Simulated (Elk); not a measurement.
## AlFe: computed DOS

```cif
data_structure
_symmetry_space_group_name_H-M 'Pm-3m'
_symmetry_Int_Tables_number 221
_cell_length_a 2.9100
_cell_length_b 2.9100
_cell_length_c 2.9100
_cell_angle_alpha 90.000
_cell_angle_beta 90.000
_cell_angle_gamma 90.000
_cell_volume 24.64
loop_
_atom_site_label
_atom_site_type_symbol
_atom_site_symmetry_multiplicity
_atom_site_Wyckoff_symbol
_atom_site_fract_x
_atom_site_fract_y
_atom_site_fract_z
_atom_site_occupancy
Al1 Al 1 a 0.00000 0.00000 0.00000 1
Fe1 Fe 1 b 0.50000 0.50000 0.50000 1
```

The runs use the primitive cell with vectors (2.910, 0.000, 0.000), (0.000, 2.910, 0.000), (0.000, 0.000, 2.910) Å, to which the k mesh refers.

The cell comes from COD entry 1541193, which wasn't checked; take it as a given geometry.

Runs of this kind can end on a higher state of the open shell or of the magnetic order, so this needn't be the ground state of the method.

Method: Elk 11.2.3 with local patches, DFT, PBE, all-electron APW+lo, Dirac cores, scalar-relativistic bands.

Sampling and basis: a Γ-centred 11×11×11 k mesh, Fermi–Dirac smearing of 0.0544 eV, R·Kmax = 8 on the mean sphere radius, lmax = 10, spin-polarised from start moments Fe2 up, ending with a cell moment of 0.71 μB; local orbitals for empty d or f shells were added to the species files; no run of a second program bears this one out, and levels, gaps and moments can depend on Elk's basis and start.

States per eV and cell, averaged over 0.6 eV, from -5.5 to 3.5 eV, with energies (bin centres) from the Fermi level; empty bins are left out. The partial columns, the largest 5 alone, are parts inside the muffin-tin spheres by angular momentum, or the part between the spheres (interstitial), summed over atoms of an element and both spins.

| E (eV) | spin-up | spin-down | Fe d | interstitial | Al p | Fe p | Fe s |
| --- | --- | --- | --- | --- | --- | --- | --- |
| -5.3 | 0.30 | 0.26 | 0.10 | 0.25 | 0.03 | 0.04 | 0.03 |
| -4.8 | 0.32 | 0.31 | 0.14 | 0.27 | 0.05 | 0.03 | 0.03 |
| -4.2 | 0.30 | 0.28 | 0.15 | 0.25 | 0.06 | 0.03 | 0.04 |
| -3.6 | 0.54 | 0.35 | 0.29 | 0.36 | 0.10 | 0.04 | 0.06 |
| -3.0 | 0.82 | 0.70 | 0.65 | 0.54 | 0.17 | 0.06 | 0.06 |
| -2.4 | 1.06 | 0.75 | 0.98 | 0.55 | 0.16 | 0.08 | 0.01 |
| -1.9 | 1.02 | 1.06 | 1.34 | 0.51 | 0.12 | 0.07 | 0.01 |
| -1.3 | 2.00 | 0.77 | 2.21 | 0.40 | 0.06 | 0.04 | 0.02 |
| -0.7 | 2.20 | 1.43 | 3.02 | 0.42 | 0.06 | 0.05 | 0.02 |
| -0.1 | 0.50 | 2.33 | 2.34 | 0.32 | 0.04 | 0.05 | 0.02 |
| 0.5 | 0.32 | 0.86 | 0.97 | 0.13 | 0.02 | 0.03 | 0.01 |
| 1.0 | 0.70 | 0.39 | 0.83 | 0.14 | 0.04 | 0.04 | 0.03 |
| 1.6 | 0.39 | 0.73 | 0.78 | 0.18 | 0.06 | 0.06 | 0.03 |
| 2.2 | 0.24 | 0.37 | 0.33 | 0.14 | 0.05 | 0.05 | 0.01 |
| 2.8 | 0.13 | 0.20 | 0.14 | 0.09 | 0.04 | 0.03 | 0.01 |
| 3.3 | 0.26 | 0.15 | 0.14 | 0.13 | 0.03 | 0.04 | 0.04 |

Q: Which of the resolved shells contributes most within 0.3 eV of the Fermi level?

A: Fe d, with 83 % of all states there; Fe p follows with 2 %.

Q: Where is the centre of the filled Fe d states between -15 eV and the top of the filled states?

A: -1.45 eV from the Fermi level.

The Elk run behind this (2 atoms in its input) needed 6.5 min of wall time on one thread of Arm Neoverse N1. The command was `OMP_NUM_THREADS=1 elk`. The host was shared, so the time is rough.
